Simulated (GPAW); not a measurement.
# SbAs (R-3m) in GPAW: convergence with basis set

Aim: find how far basis set must go before the results for SbAs settle, at PBE. This setting moves, with any that are tied to it; all else stays.

All numbers are computed with GPAW 26.7.0; they aren't measurements. Logs are shortened: lines on timing, memory, paths and dates and some standing lists are left out, and cuts for length are marked. The log counts tension as positive stress, the text compression.

### 1 The structure

Symmetry: R-3m, No. 166, trigonal system. The conventional cell has a = 4.025 Å, b = 4.025 Å, c = 10.837 Å, α = 90.00°, β = 90.00°, γ = 120.00°. Sb (site symmetry -3m) has 6 As at 2.94 Å as nearest neighbours. As (site symmetry -3m) has 6 Sb at 2.94 Å as nearest neighbours.

Measurements of this composition are mostly on another form, of space group No. 160.

### 2 With basis set lcao:sz(dzp)

Contents of run.py:

```python
from ase.dft.bandgap import bandgap
from ase.io import read, write
from gpaw import GPAW

atoms = read('POSCAR')

calc = GPAW(mode='lcao',
            h=0.16,
            basis='sz(dzp)',
            xc='PBE',
            kpts={'size': (6, 6, 6), 'gamma': True},
            occupations={'name': 'fermi-dirac', 'width': 0.05},
            convergence={'density': 1e-05, 'energy': 1e-05},
            maxiter=100,
            txt='gpaw.txt')
atoms.calc = calc
energy = atoms.get_potential_energy()
forces = atoms.get_forces()
calc.write('gs.gpw')
write('result.traj', atoms)
print(f'Energy: {energy:.6f} eV')
print('Forces (eV/A):')
print(forces.round(4))
print('Fermi level:', round(calc.get_fermi_level(), 4), 'eV')
print(f'Gap: {bandgap(calc)[0]:.4f} eV, direct: {bandgap(calc, direct=True)[0]:.4f} eV')
```

Contents of POSCAR:

```
SbAs
1.0
    2.0127500000      1.1620617543      3.6123333333
   -2.0127500000      1.1620617543      3.6123333333
    0.0000000000     -2.3241235086      3.6123333333
Sb As
1 1
Direct
    0.5000000000      0.5000000000      0.5000000000
    0.0000000000      0.0000000000      0.0000000000
```

Potentials or basis: GPAW PAW data sets (gpaw-data 1.2.1), lcao:sz(dzp).

Started as:

```console
OMP_NUM_THREADS=1 python run.py
```

gpaw.txt:

```text
__  _  _
 | _ |_)|_||  |
 |__||  | ||/\| - 26.7.0

Input parameters:
  mode=LCAO(),
  basis={'default': 'sz(dzp)'},
  convergence={'density': 1e-05, 'energy': 1e-05},
  h=0.16,
  kpts=MonkhorstPack(size=(6, 6, 6), gamma=True),
  maxiter=100,
  occupations=Occupations(name='fermi-dirac', width=0.05),
  xc=XC(name='PBE')

       Sb

       As

Atoms  # Å, Bohr magnetons
|   | symbol |        x |        y |        z |    initial magnetic moments |
|---|--------|----------|----------|----------|-----------------------------|
| 0 |     Sb | 0.000000 | 0.000000 | 5.418500 | ( 0.0000,  0.0000,  0.0000) |
| 1 |     As | 0.000000 | 0.000000 | 0.000000 | ( 0.0000,  0.0000,  0.0000) |

Unit cell  # Å
| periodic |         x |         y |        z |  lengths |    angles |
|----------|-----------|-----------|----------|----------|-----------|
|      yes |  2.012750 |  1.162062 | 3.612333 | 4.295405 | 55.884600 |
|      yes | -2.012750 |  1.162062 | 3.612333 | 4.295405 | 55.884600 |
|      yes |  0.000000 | -2.324124 | 3.612333 | 4.295405 | 55.884600 |

Number of symmetries: 12
Symmetry operations  # r_c * U_cc + t_c -> r_c
|    | kind |            matrix            |
|----|------|------------------------------|
|  0 |  E   |  1, 0, 0,  0, 1, 0,  0, 0, 1 |
|  1 |  σ   |  1, 0, 0,  0, 0, 1,  0, 1, 0 |
|  2 |  σ   |  0, 1, 0,  1, 0, 0,  0, 0, 1 |
|  3 |  C3  |  0, 1, 0,  0, 0, 1,  1, 0, 0 |
|  4 |  C3  |  0, 0, 1,  1, 0, 0,  0, 1, 0 |
|  5 |  σ   |  0, 0, 1,  0, 1, 0,  1, 0, 0 |
|  6 |  C2  |  0, 0,-1,  0,-1, 0, -1, 0, 0 |
|  7 |  S6  |  0, 0,-1, -1, 0, 0,  0,-1, 0 |
|  8 |  S6  |  0,-1, 0,  0, 0,-1, -1, 0, 0 |
|  9 |  C2  |  0,-1, 0, -1, 0, 0,  0, 0,-1 |
| 10 |  C2  | -1, 0, 0,  0, 0,-1,  0,-1, 0 |
| 11 |  i   | -1, 0, 0,  0,-1, 0,  0, 0,-1 |

BZ-sampling:
  Number of BZ points: 216
  Number of IBZ points: 32

  Monkhorst-Pack size: [6, 6, 6]
  Monkhorst-Pack shift: [0.08333333333333333, 0.08333333333333333, 0.08333333333333333]

K-points  # in reciprocal-cell coordinates
|     |                                coordinates |     weight |
|-----|--------------------------------------------|------------|
|   0 | (  0.00000000,   0.00000000,   0.00000000) | 0.00462963 |
|   1 | (  0.16666667,   0.00000000,  -0.16666667) | 0.02777778 |
|   2 | (  0.16666667,   0.00000000,   0.00000000) | 0.02777778 |
|   3 | (  0.16666667,   0.16666667,  -0.16666667) | 0.02777778 |
|   4 | (  0.16666667,   0.16666667,   0.00000000) | 0.02777778 |
|   5 | (  0.16666667,   0.16666667,   0.16666667) | 0.00925926 |
|   6 | (  0.33333333,  -0.16666667,  -0.16666667) | 0.02777778 |
|   7 | (  0.33333333,   0.00000000,  -0.33333333) | 0.02777778 |
|   8 | (  0.33333333,   0.00000000,  -0.16666667) | 0.05555556 |
|   9 | (  0.33333333,   0.00000000,   0.00000000) | 0.02777778 |
| ... |                                            |            |
|  31 | (  0.50000000,   0.50000000,   0.50000000) | 0.00462963 |

basis functions: 13
Spin-components: 1 (collinear spins)
Bands:           13
Projectors:      11
Spin-degeneracy: 2
Datatype:        <class 'complex'>

Parallelization:
  kpt:    1
  domain: 1
  band:   1

Density:
  Valence electrons: 20.0
  Components: 1
  Grid points: [20 20 20]
  Charge: 0.0  # |e|

Potential:
  Grid points: [20 20 20]

species:
  Sb:
    name:    Antimony
    Z:       51.0
    valence: 15
    core:    36
    charge:  0.0  # [|e|]
    compensation charges:
[... 152 lines left out ...]
  domain: 1
  band:   1

Density:
  Valence electrons: 20.0
  Components: 1
  Grid points: [20 20 20]
  Charge: 0.0  # |e|

Potential:
  Grid points: [20 20 20]

species:
  Sb:
    name:    Antimony
    Z:       51.0
    valence: 15
    core:    36
    charge:  0.0  # [|e|]
    compensation charges:
      type: gauss
      rc: 0.36  # [Å]
      lmax: 2
    cutoffs:
      filter: 2.23  # [Å]
      core: 2.23  # [Å]
    projectors
    | kind |    occ | energy [eV] | rcut [Å] |
    |------|--------|-------------|----------|
    |   5s |  2.000 |     -12.815 |    1.154 |
    |   5p |  3.000 |      -4.830 |    1.233 |
    |   4d | 10.000 |     -33.514 |    1.196 |
    |    s |        |      14.396 |    1.154 |
    |    p |        |      22.381 |    1.233 |
    |    d |        |      -6.303 |    1.196 |

    LCAO basis set for Sb:
      Name: sz(dzp)
      File: <dir>
      Number of radial functions: 3
      Number of spherical harmonics: 9
        l=0, rc=6.6250 Bohr: 5s-sz confined orbital
        l=1, rc=8.6719 Bohr: 5p-sz confined orbital
        l=2, rc=3.7656 Bohr: 4d-sz confined orbital
      Number of RI-basis functions 0

  As:
    name:    Arsenic
    Z:       33.0
    valence: 5
    core:    28
    charge:  0.0  # [|e|]
    compensation charges:
      type: gauss
      rc: 0.33  # [Å]
      lmax: 2
    cutoffs:
      filter: 1.87  # [Å]
      core: 2.96  # [Å]
    projectors
    | kind |    occ | energy [eV] | rcut [Å] |
    |------|--------|-------------|----------|
    |   4s |  2.000 |     -14.487 |    1.058 |
    |   4p |  3.000 |      -5.196 |    1.058 |
    |    s |        |      12.725 |    1.058 |
    |    p |        |      22.016 |    1.058 |
    |    d |        |       0.000 |    1.058 |

    LCAO basis set for As:
      Name: sz(dzp)
      File: <dir>
      Number of radial functions: 2
      Number of spherical harmonics: 4
        l=0, rc=6.1250 Bohr: 4s-sz confined orbital
        l=1, rc=7.9531 Bohr: 4p-sz confined orbital
      Number of RI-basis functions 0

Reference energy: -237784.531848  # eV

eigensolver:
  <gpaw.new.lcao.eigensolver.LCAOEigensolver object>
density mixing:
  MSR1-Mixer
  Pratt-step length: 0.05
  Maximum mixing coefficient: 0.75
  Old densities: 10
  SVD Regularization: 0.005
  Good broyden scale: 1.0
  Trust region scale: 1.0
  Backstep threshold: 4.0
  History deletion threshold: 6.0
  Fourier metric: weight=20.0, sigma=0.015

occupation numbers:
  Fermi-Dirac:
    width: 0.0500  # eV

FastPoissonSolver using
    Stencil: 12*3+1=37 point O(h^6) finite-difference Laplacian
    FFT axes: [np.int64(0), np.int64(1), np.int64(2)]
    FST axes: []

xc functional:
  name: PBE with 2 nearest neighbor stencil
interpolation: tri-quintic # 5. degree polynomial

convergence criteria:
- Maximum integral of absolute [dens]ity change: 1e-05 electrons / valence electron
- Maximum [total energy] change in last 3 cyles: 1e-05 eV / valence electron
- Maximum integral of absolute [eigenst]ate change: 4e-08 eV^2 / valence electron
maximum number of iterations: 100

SCF iterations
|iter     | |      energy | eigst |  dens |
|---------|-|-------------|-------|-------|
|iter:   1| |   -7.278595 |      c|       |
|iter:   2| |   -7.262908 |      c| -1.43 |
|iter:   3| |   -7.203484 |      c| -1.48 |
|iter:   4| |   -7.199370 |      c| -2.11 |
|iter:   5| |   -7.198793 |      c| -2.54 |
|iter:   6| |   -7.198793 |      c| -4.09 |
|iter:   7| |   -7.198793c|      c| -4.55 |
|iter:   8| |   -7.198793c|      c| -5.71c|

Converged in 8 steps
Energy contributions relative to reference atoms: (reference = -237784.531848)

Energy contributions:
  Kinetic:          78.376257
  Coulomb:         -72.826959
  Zero:              0.043394
  External:          0.000000
  Xc:              -12.787667
  Entropy:          -0.007636
  Spinorbit:         0.000000
  ----------------------------
  Free energy:      -7.202611
  Extrapolated:     -7.198793

dipole moment: (0.000000, -0.000000, -36.175736)  # |e|*Ang

Fermi level: 7.311
Eigenvalues  # (at kpt = [0.000, 0.000, 0.000])
| band index |      eig [eV] | occ [0-2] |
|------------|---------------|-----------|
|          0 |       -21.221 |     2.000 |
|        ... |               |           |
|          2 |       -21.219 |     2.000 |
|          3 |       -21.206 |     2.000 |
|          4 |       -21.206 |     2.000 |
|          5 |        -6.313 |     2.000 |
|          6 |         1.968 |     2.000 |
|          7 |         4.547 |     2.000 |
|          8 |         5.779 |     2.000 |
|          9 |         5.779 |     2.000 |
|         10 |        10.803 |     0.000 |
|         11 |        10.803 |     0.000 |
|         12 |        11.379 |     0.000 |

No gap
No difference between direct/indirect transitions

Forces  # eV/Ang
|        x |       y |       z |
|----------|---------|---------|
| -0.00000 | 0.00000 | 0.00000 |  # Sb   0
|  0.00000 | 0.00000 | 0.00000 |  # As   1

# Writing to gs.gpw (mode='')
```

stdout:

```text
Energy: -7.198793 eV
Forces (eV/A):
[[-0.  0.  0.]
 [ 0.  0.  0.]]
Fermi level: 7.3112 eV
Gap: 0.0000 eV, direct: 0.0000 eV
```

Wall time 10 s (1 thread of Arm Neoverse V2, shared host); peak memory 0.16 GiB.

What came out:

```yaml
Free_energy: -7.2026 eV
Band_gap_on_the_k_mesh: none (metal or under the smearing width)
```

### 3 With basis set lcao:szp(dzp)

run.py, as its differences from that of step 2:

```diff
@@ -8,3 +8,3 @@
             h=0.16,
-            basis='sz(dzp)',
+            basis='szp(dzp)',
             xc='PBE',
```

POSCAR is that of step 2.

Potentials or basis: GPAW PAW data sets (gpaw-data 1.2.1), lcao:szp(dzp).

Started as:

```console
OMP_NUM_THREADS=1 python run.py
```

Wall time 32 s (1 thread of Arm Neoverse V2, shared host); peak memory 0.17 GiB.

Results:

| Property | Result |
| --- | --- |
| Free energy | -8.1374 eV |
| Band gap on the k mesh | none (metal or under the smearing width) |

### 4 With basis set lcao:dz(dzp)

run.py, as its differences from that of step 3:

```diff
@@ -8,3 +8,3 @@
             h=0.16,
-            basis='szp(dzp)',
+            basis='dz(dzp)',
             xc='PBE',
```

POSCAR is that of step 3.

Potentials or basis: GPAW PAW data sets (gpaw-data 1.2.1), lcao:dz(dzp).

Started as:

```console
OMP_NUM_THREADS=1 python run.py
```

Wall time 15 s (1 thread of Arm Neoverse V2, shared host); peak memory 0.17 GiB.

Results:

```
Free energy            : -7.8299 eV
Band gap on the k mesh : none (metal or under the smearing width)
```

### 5 With basis set lcao:dzp

run.py, as its differences from that of step 4:

```diff
@@ -8,3 +8,3 @@
             h=0.16,
-            basis='dz(dzp)',
+            basis='dzp',
             xc='PBE',
```

POSCAR is that of step 4.

Potentials or basis: GPAW PAW data sets (gpaw-data 1.2.1), lcao:dzp.

Started as:

```console
OMP_NUM_THREADS=1 python run.py
```

Wall time 41 s (1 thread of Arm Neoverse V2, shared host); peak memory 0.18 GiB.

It converged, with:

```yaml
Free_energy: -8.3940 eV
Band_gap_on_the_k_mesh: none (metal or under the smearing width)
```

### 6 With basis set fd

run.py, as its differences from that of step 5:

```diff
@@ -6,5 +6,4 @@
 
-calc = GPAW(mode='lcao',
+calc = GPAW(mode='fd',
             h=0.16,
-            basis='dzp',
             xc='PBE',
@@ -12,2 +11,3 @@
             occupations={'name': 'fermi-dirac', 'width': 0.05},
+            nbands=19,
             convergence={'density': 1e-05, 'energy': 1e-05},
```

POSCAR is that of step 5.

Potentials or basis: GPAW PAW data sets (gpaw-data 1.2.1), fd.

Started as:

```console
OMP_NUM_THREADS=1 python run.py
```

It took 35 s on 1 thread of Arm Neoverse V2, shared host; peak memory 0.28 GiB.

The run converged. Its results:

| Item | Value |
| --- | --- |
| Free energy | -8.9552 eV |
| Band gap on the k mesh | none (metal or under the smearing width) |

### 7 With basis set pw

run.py, as its differences from that of step 6:

```diff
@@ -2,3 +2,4 @@
 from ase.io import read, write
-from gpaw import GPAW
+from ase.units import GPa
+from gpaw import GPAW, PW
 
@@ -6,4 +7,3 @@
 
-calc = GPAW(mode='fd',
-            h=0.16,
+calc = GPAW(mode=PW(600),
             xc='PBE',
@@ -18,2 +18,3 @@
 forces = atoms.get_forces()
+stress = atoms.get_stress()
 calc.write('gs.gpw')
@@ -23,2 +24,3 @@
 print(forces.round(4))
+print('Stress (GPa):', (stress / GPa).round(3))
 print('Fermi level:', round(calc.get_fermi_level(), 4), 'eV')
```

POSCAR is that of step 6.

Potentials or basis: GPAW PAW data sets (gpaw-data 1.2.1), pw.

Started as:

```console
OMP_NUM_THREADS=1 python run.py
```

Wall time 15 s (1 thread of Arm Neoverse V2, shared host); peak memory 0.17 GiB.

It converged, with:

- Free energy: -8.9310 eV
- Pressure: -1.2 GPa
- Band gap on the k mesh: none (metal or under the smearing width)

### 8 Summary

| basis set | energy less the tightest run, at zero smearing (meV/atom) | SCF cycles | CPU time (s) | peak memory (GiB) |
| --- | --- | --- | --- | --- |
| lcao:sz(dzp) | 864.35 | 8 | 10 | 0.16 |
| lcao:szp(dzp) | 397.09 | 8 | 32 | 0.17 |
| lcao:dz(dzp) | 550.80 | 9 | 15 | 0.17 |
| lcao:dzp | 268.64 | 9 | 41 | 0.18 |
| fd | -12.12 | 10 | 35 | 0.28 |
| pw | 0.00 | 9 | 15 | 0.17 |

Not settled before the last step: the energy (to 1 meV/atom). The tightest run that finished is the yardstick and may itself not be fully converged.
